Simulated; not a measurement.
Relax this structure to zero stress and force, keeping its symmetry:

```
Na In Se
1.0
     2.01886    1.16559    7.05982
    -2.01886    1.16559    7.05982
     0.00000   -2.33118    7.05982
Na In Se
1 1 2
Direct
  0.50000 0.50000 0.50000
  0.00000 0.00000 0.00000
  0.25979 0.25979 0.25979
  0.74021 0.74021 0.74021
```

The calculation used DFT PBE+D3(BJ), scalar-relativistic, plane waves, PAW.

Cutoff 420 eV; k points 9×9×9 on the computed 4-atom cell (Γ-centred); Gaussian smearing, width 0.02 eV; no spin polarisation.

**Question.** What does it relax to?

**Answer.** The volume falls by 1.32 Å³/atom to 23.59 Å³/atom, and the energy falls by 8.9 meV/atom. Final structure:
Space group R-3m:H (No. 166). a = 3.979 Å, b = 3.979 Å, c = 20.649 Å, α = 90.00°, β = 90.00°, γ = 120.00°
| atom | site | symmetry | x | y | z |
| --- | --- | --- | --- | --- | --- |
| Na | 3b | -3m | 0.6667 | 0.3333 | 0.8333 |
| In | 3a | -3m | 0.0000 | 0.0000 | 0.0000 |
| Se | 6c | 3m | 0.3333 | 0.6667 | 0.9247 |

Time and hardware: the PBE+D3(BJ) cell relaxation behind this (4 atoms in its input) needed 86 s of wall time on one thread (processor not recorded). The program was a development build.
